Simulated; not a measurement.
**TePb: Be on a Pb site**

Level of theory: PBEsol, no spin polarisation, scalar-relativistic; plane waves to 420 eV (PAW set soft_2), k-mesh 2×2×2 shifted by half a step.

The relaxed host crystal (Kohn–Sham gap 0.65 eV):

```
CELL_PARAMETERS angstrom
0.00000 3.22275 3.22275
3.22275 0.00000 3.22275
3.22275 3.22275 0.00000
ATOMIC_POSITIONS crystal
Te 0.00000 0.00000 0.00000
Pb 0.50000 0.50000 0.50000
```

Supercell of 32 atoms, rows of the matrix [[1,1,-3],[-3,1,1],[1,1,1]] times the cell vectors; Be on a Pb site at (0.500, 0.500, 0.500) in fractions of the cell above. Atoms are relaxed at the host's cell.

Distances from the Be atom (Å), by shell of the perfect crystal:

| shell | perfect crystal | relaxed, charge 0 |
| --- | --- | --- |
| 6 Te | 3.22 | 2.86 |

| charge | gap of the cell on the mesh (eV) | carriers |
| --- | --- | --- |
| 0 | 0.94 | none in the bands |

On this mesh the host's own supercell has a gap of 1.67 eV.

Formation energy of the neutral defect: 2.06 eV, taking atoms from and to the elements' standard states (no corrections for gases), so it belongs to those chemical potentials alone.

Caveats: semilocal functionals make gaps too small, which shifts levels too; small supercell, so energies and levels can be off by tenths of an eV; the atoms kept the symmetry of the start, so a distorted state could lie lower.

Beryllium draws its six Te neighbours inward from 3.22 to 2.86 Å, yet these contacts remain much longer than a normal Be–Te bond. Be²⁺ is far too small for the octahedral Pb site and favours tetrahedral coordination by Te. The surrounding lattice resists further contraction, so underbonding and strain probably account for much of the positive formation energy of 2.06 eV. Equilibrium with BeTe, rather than elemental Be, would probably make incorporation costlier still under Pb-rich conditions.

The absence of carriers fits isovalent substitution: Be supplies the two electrons that Pb formally gives up, but brings no counterpart to the Pb 6s lone pair. The drop in the sampled gap from 1.67 to 0.94 eV nevertheless shows a strong electronic perturbation, possibly an empty Be 2s–Te 5p antibonding state pulled below the sampled conduction states. It doesn't establish a level in the true gap, because the mesh misses the host's band extrema at L, as its much smaller gap of 0.65 eV indicates.

Run times: 4 of the runs behind this (inputs of 2 to 32 atoms) needed 1.2 to 29 s of wall time each, on 8 threads of Arm Neoverse V2. Among them: PBEsol cell relaxation (2 atoms), 1.9 s; PBEsol single point (32 atoms), 6.2 s; PBEsol relaxation (32 atoms), 29 s. Launch command: `dft run input.yaml --threads 8 --pin off --max-ram 16384MiB --backend cpu --events-out ev --progress --plain --runs-dir out`. Each time covers all that its run computed. The machines were shared, and the program was a development build.
